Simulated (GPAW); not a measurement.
## Cu3Pd in GPAW: convergence with bands over the usual count

Input of the first run (bands over the usual count 0.72); the others differ in this setting and in those tied to it:

run.py

```python
from ase.dft.bandgap import bandgap
from ase.io import read, write
from ase.units import GPa
from gpaw import GPAW, PW

atoms = read('POSCAR')

calc = GPAW(mode=PW(600),
            xc='PBE',
            kpts={'size': (5, 5, 5), 'gamma': True},
            occupations={'name': 'fermi-dirac', 'width': 0.05},
            nbands=33,
            convergence={'density': 1e-05, 'energy': 1e-05},
            maxiter=100,
            txt='gpaw.txt')
atoms.calc = calc
energy = atoms.get_potential_energy()
forces = atoms.get_forces()
stress = atoms.get_stress()
calc.write('gs.gpw')
write('result.traj', atoms)
print(f'Energy: {energy:.6f} eV')
print('Forces (eV/A):')
print(forces.round(4))
print('Stress (GPa):', (stress / GPa).round(3))
print('Fermi level:', round(calc.get_fermi_level(), 4), 'eV')
print(f'Gap: {bandgap(calc)[0]:.4f} eV, direct: {bandgap(calc, direct=True)[0]:.4f} eV')
```

Contents of POSCAR:

```
Cu3Pd
1.0
    3.6970000000      0.0000000000      0.0000000000
    0.0000000000      3.6970000000      0.0000000000
    0.0000000000      0.0000000000      3.6590000000
Pd Cu
1 3
Direct
    0.0000000000      0.0000000000      0.0000000000
    0.5000000000      0.5000000000      0.0000000000
    0.5000000000      0.0000000000      0.5000000000
    0.0000000000      0.5000000000      0.5000000000
```

Potentials or basis: GPAW PAW data sets (gpaw-data 1.2.1), pw.

The run is started by

```console
$ OMP_NUM_THREADS=1 python run.py
```

Hardware: 1 thread of Arm Neoverse V2, on a shared host.

| bands over the usual count | energy less the tightest run, at zero smearing (meV/atom) | SCF cycles | CPU time (s) | peak memory (GiB) |
| --- | --- | --- | --- | --- |
| 0.72 | 0.00 | 12 | 22 | 0.17 |
| 0.8 | 0.00 | 12 | 23 | 0.17 |
| 0.9 | 0.00 | 12 | 26 | 0.17 |
| 1 | 0.00 | 13 | 30 | 0.17 |
| 1.3 | 0.00 | 14 | 43 | 0.18 |
| 1.7 | 0.00 | 15 | 59 | 0.19 |
| 2.5 | 0.00 | 15 | 86 | 0.21 |

Against the tightest run, the energy stays within 1 meV/atom from 0.72 on. The tightest run that finished is the yardstick and may itself not be fully converged.

Caveat, for the tightest run too: the k mesh is coarse; with these Cu and Au data sets, volumes or pressures lay over 1.5 % or 2 GPa off other programs in two to four cells of ten.
